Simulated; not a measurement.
CrClO:

```
Cr Cl O
1.0
     3.19008    0.00000    0.00000
     0.00000    3.86656    0.00000
     0.00000    0.00000    7.95246
Cr Cl O
2 2 2
Direct
  0.50000 0.50000 0.89396
  0.00000 0.00000 0.10604
  0.50000 0.00000 0.31858
  0.00000 0.50000 0.68142
  0.00000 0.50000 0.05218
  0.50000 0.00000 0.94782
```

The cell is a database's computed one.

Base run:

* Program: an electronic-structure code
* Functional: PBEsol
* Potentials or basis: built-in PAW
* Cutoff: 420 eV
* Density cutoff: 1680 eV
* k mesh: 8 × 7 × 4
* Occupations: fermi-dirac, width 0.05 eV
* Spin: collinear spin, ferromagnetic start
* Starting moments: [3.0, 3.0, 0.0, 0.0, 0.0, 0.0] μB
* Hubbard terms: Cr d U = 5 eV

Its results: band gap on the k mesh 1.80 eV, indirect (least direct gap 1.96 eV); pressure 1.3 GPa; net moment 6.00 μB per cell; site moments Cr +2.53; Cl -0.05; O -0.09 μB; largest force 0.102 eV/Å.

Q: After a change of settings the same cell gave: band gap on the k mesh 1.65 eV, indirect (least direct gap 1.80 eV); pressure 0.5 GPa; net moment 6.00 μB per cell; site moments Cr +2.51; Cl -0.04; O -0.07 μB; largest force 0.050 eV/Å. Which change was it?
A. hubbard terms from Cr d U = 5 eV to Cr d U = 4 eV
B. hubbard terms from Cr d U = 5 eV to Cr d U = 1 eV
C. hubbard terms from Cr d U = 5 eV to none; hubbard projectors from ortho-atomic (the default) to none

A: A.

Caveats: the magnetic or orbital state may not be the lowest; this functional lacks dispersion, which binds the layers, so the pressure and a relaxed spacing across them are unreliable; only a ferromagnetic start was run, and an antiferromagnetic order may lie lower in energy; the PAW data sets come from PBE, with cores solved anew for the run's functional, which leaves a small shift of forces and pressure.

Not every run made on this cell is shown here.

Wall time of the runs with 6 atoms in the input: PBEsol band structure, 66 s; PBEsol+U band structure (7 runs), 64 s to 3.5 min each. They ran on 2 threads of Intel Xeon Platinum 8259CL (Skylake/Cascade Lake). Launch command: `dft run input.yaml --threads 2 --pin off --max-ram 5632MiB --backend cpu --events-out ev --progress --plain --runs-dir out`. This isn't a like-for-like benchmark. The hosts were shared, and the program was a development build.
